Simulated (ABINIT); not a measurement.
The system is ZrO2.

```
Zr O
1.0
     0.00000    2.54507    2.54507
     2.54507    0.00000    2.54507
     2.54507    2.54507    0.00000
Zr O
1 2
Cartesian
  0.0000 0.0000 0.0000
  3.8176 3.8176 3.8176
  1.2725 1.2725 1.2725
```

Measurements of this composition are mostly on another form, of space group No. 14.

Base run:

```yaml
Program: ABINIT 10.8.3 (patched build)
Functional: LDA-PZ
Potentials_or_basis: JTH PAW LDA v2.0
Cutoff: 626 eV
k_mesh: 9 × 9 × 9
Occupations: fermi-dirac, width 0.05 eV
Spin: no spin polarisation
```

Its results: band gap on the k mesh 3.29 eV, indirect (least direct gap 3.78 eV); pressure -9.9 GPa.

Task: After a change of settings the same cell gave: band gap on the k mesh 3.34 eV, indirect (least direct gap 3.83 eV); pressure -3.9 GPa. Which change was it?
A. functional from LDA-PZ to PBEsol; potentials or basis from JTH PAW LDA v2.0 to PseudoDojo NC SR PBEsol v0.4 stringent; cutoff from 626 eV to 1252 eV
B. functional from LDA-PZ to rPW86PBE; potentials or basis from JTH PAW LDA v2.0 to JTH PAW PBE v2.0
C. functional from LDA-PZ to revPBE; potentials or basis from JTH PAW LDA v2.0 to JTH PAW PBE v2.0
D. functional from LDA-PZ to HCTH407; potentials or basis from JTH PAW LDA v2.0 to JTH PAW PBE v2.0

Result: A.

Runs at the PBE level aren't shown here.

Cost: 8 timed runs behind this (inputs of 3 atoms) took 14 s to 4.4 min of wall time each (median 65 s), on one thread of Arm Neoverse V1. Among them: LDA single point, 14 s; LDA-PZ band structure, 60 s; revPBE band structure, 63 s; rPW86PBE band structure, 72 s; HCTH407 band structure, 82 s; PBEsol band structure, 4.4 min. This isn't a like-for-like benchmark. The hosts were shared with other jobs.
